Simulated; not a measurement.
Straining ZrS

Computed with DFT r2SCAN, scalar-relativistic, plane waves, PAW. (500 eV cutoff, 14×14×10 k-mesh, Gaussian smearing of 0.10 eV, no spin polarisation)

Reference structure (relaxed):

```
Zr S
1.0
     2.61246    2.61246    0.00000
    -2.61246    2.61246    0.00000
     0.00000    0.00000    5.22493
Zr S
2 2
Cartesian
  0.0000 0.0000 0.0000
  0.0000 2.6125 2.6125
  0.0000 2.6125 0.0000
  0.0000 0.0000 2.6125
```

Deformation: biaxial strain in the a-b plane, with the length and tilt of c and the atoms relaxed, all within the symmetry that the strain leaves. Energies are extrapolated to zero smearing. On this cell's mesh the reference holds a stress of up to 0.40 GPa.

| strain (%) | ΔE (meV/atom) | a (Å) | b (Å) | c (Å) |
| --- | --- | --- | --- | --- |
| -2.0 | 17.2 | 3.621 | 3.621 | 5.259 |
| -1.0 | 4.3 | 3.658 | 3.658 | 5.238 |
| +0.0 | 0.0 | 3.695 | 3.695 | 5.225 |
| +1.0 | 3.2 | 3.732 | 3.732 | 5.204 |
| +2.0 | 14.0 | 3.768 | 3.768 | 5.194 |

Question: What stiffness (1/V) d²E/dε² at zero strain does a cubic fit over all points give?

Answer: A cubic fit gives (1/V) d²E/dε² = 702 GPa at zero strain (twice the biaxial modulus).

Question: How does the free axis c answer a small strain?

Answer: Between the innermost points its strain is -0.33 times the applied one.

Wall time of the runs with 4 atoms in the input, where recorded: r2SCAN single point, 26 s on one thread of Intel Xeon 6975P-C (Granite Rapids); r2SCAN cell relaxation (4 runs), 5.2 to 6.6 min each on one thread of Intel Xeon at 2.5 GHz (Skylake/Cascade Lake). The times give a sense of scale, and aren't a controlled comparison. The hosts were shared, and the program was a development build.
